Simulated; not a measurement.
## Calculated ¹⁷O NMR of the central transition for K2H6PbO6

Cell: a Materials Project structure (computed, not necessarily an observed phase), atoms as given.

Space group R-3:H (No. 148); a = 6.7192, c = 13.2493 Å, γ = 120.00°.

```csv
site,Wyckoff,site symmetry,x,y,z
K,6c,3.,0.0000,0.0000,0.7144
H,18f,1,0.6716,0.7875,0.5308
Pb,3a,-3.,0.0000,0.0000,0.0000
O,18f,1,0.6385,0.8895,0.5728
```

One atom of each set is listed; the run and its k-mesh use a cell of 15 atoms with edges of 5.88, 5.88, 5.88 Å.

Method: Kohn–Sham DFT, PBE, plane waves and PAW, scalar-relativistic, 420 eV cutoff, Γ-centred 4×4×4 k-points, Fermi–Dirac smearing 0.02 eV.

¹⁷O has I = 5/2 and Q = -25.58 mb (Pyykkö 2018); at 21.1 T its Larmor frequency is ν₀ = 121.8 MHz. Only the quadrupole interaction is simulated: positions count from each site's isotropic chemical shift, and J coupling is left out, as are shift anisotropy and dipolar coupling, which fast spinning averages.

Simulated pattern of one O site (fast magic-angle spinning, Gaussian broadening 0.2 kHz):

(offset (kHz), height): (-6.723, 0), (-6.495, 1), (-6.266, 7), (-6.038, 8), (-5.809, 15), (-5.581, 19), (-5.353, 20), (-5.124, 21), (-4.896, 22), (-4.667, 24), (-4.439, 25), (-4.210, 27), (-3.982, 30), (-3.754, 34), (-3.525, 62), (-3.297, 100), (-3.068, 85), (-2.840, 85), (-2.612, 86), (-2.383, 65), (-2.155, 55), (-1.926, 48), (-1.698, 44), (-1.470, 40), (-1.241, 37), (-1.013, 35), (-0.784, 33), (-0.556, 31), (-0.327, 30), (-0.099, 21), (0.129, 2), (0.358, 0)

Problem. Which |C_Q| and η does the pattern imply?

Solution. The pattern spans 6.35 kHz before broadening and its centre of gravity is at -2.80 kHz, which fixes P_Q; the places of the horns and steps fix η. That gives P_Q = 7.54 MHz, |C_Q| = 6.84 MHz and η = 0.80. The sign of C_Q can't be read from the pattern.

Without spin–orbit coupling the gradients at and beside Pb can be off by some per cent, at some sites by more.

The run behind this (15 atoms in its input) took 6.8 s (wall time) on one thread of Intel Xeon 6975P-C (Granite Rapids). Launch command: `dft run input.yaml --threads 1 --pin off --max-ram 2560MiB --backend cpu --events-out ev --progress --plain --runs-dir out`. The host was shared, and the program was a development build.
